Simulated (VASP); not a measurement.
Runs of VASP 6.6.1 on In2Au. It takes space group Fm-3m (No. 225, cubic). The conventional cell has a = 6.502 Å, b = 6.502 Å, c = 6.502 Å, α = 90.00°, β = 90.00°, γ = 90.00°. Around Au (site symmetry m-3m) lie 8 In at 2.82 Å. In (site symmetry -43m) has 4 Au at 2.82 Å as nearest neighbours. 

| task | level | cell | cutoff (eV) | smearing | gap on the mesh (eV) | pressure (GPa) | relaxed volume (Å³/atom) |
| --- | --- | --- | --- | --- | --- | --- | --- |
| relaxation of cell and atoms | optPBE-vdW | relaxed | 600 | fermi-dirac 0.05 eV | none | -0.1 | 25.67 |
| relaxation of cell and atoms | rev-vdW-DF2 | relaxed | 600 | fermi-dirac 0.05 eV | none | 0.0 | (c) |
| single point | PBE | as given | 520 | gaussian 0.013 eV | none | 5.6 | - |
| relaxation of cell and atoms | optB88-vdW | relaxed | 600 | fermi-dirac 0.05 eV | none | 0.0 | 25.14 |
| relaxation of cell and atoms | vdW-DF2 | relaxed | 600 | fermi-dirac 0.05 eV | none | 0.0 | 29.54 |
| relaxation of cell and atoms | BEEF-vdW | relaxed | 600 | fermi-dirac 0.05 eV | none | 0.0 | 26.37 |
| relaxation of cell and atoms | optB86b-vdW | relaxed | 600 | fermi-dirac 0.05 eV | none | 0.0 | (a) |
| relaxation of cell and atoms | vdW-DF-cx | relaxed | 600 | fermi-dirac 0.05 eV | none | 0.0 | (b) |

Alike in all rows: potentials or basis VASP PAW PBE potentials, release 64 (Au, In_d); no spin polarisation; k mesh 7 × 7 × 7.

Problem. Fill in the values left out.

Solution. (a) 24.36; (b) 23.78; (c) 24.52.

Caveats: the PAW data sets were made with another functional, which shifts forces and pressure a little (some runs); the volume moved by over 15 % at a fixed basis, so the end points are rough (some runs); the volume moved by +12 % from the deposited cell, more than functionals usually miss (some runs); the volume moved by +29 % from the deposited cell, more than functionals usually miss (some runs); the volume moved by +15 % from the deposited cell, more than functionals usually miss (some runs).

A k mesh can miss the band edges, and the runs leave out spin-orbit coupling on Au, In.

A gap of «none» marks a metal or a gap under the smearing width.

Run times: 8 timed runs behind this (inputs of 3 atoms) needed 18 s to 7.4 min of wall time each (median 5.9 min), on one MPI rank of Intel Xeon 6975P-C (Granite Rapids). Of these: PBE single point, 18 s; optB86b-vdW cell relaxation, 4.6 min; optPBE-vdW cell relaxation, 5.5 min; optB88-vdW cell relaxation, 6.4 min; BEEF-vdW cell relaxation, 7.2 min; rev-vdW-DF2 cell relaxation, 7.4 min. Launch command: `mpirun -np 1 vasp_std > vasp.out`. This isn't a like-for-like benchmark. The hosts were shared with other jobs.
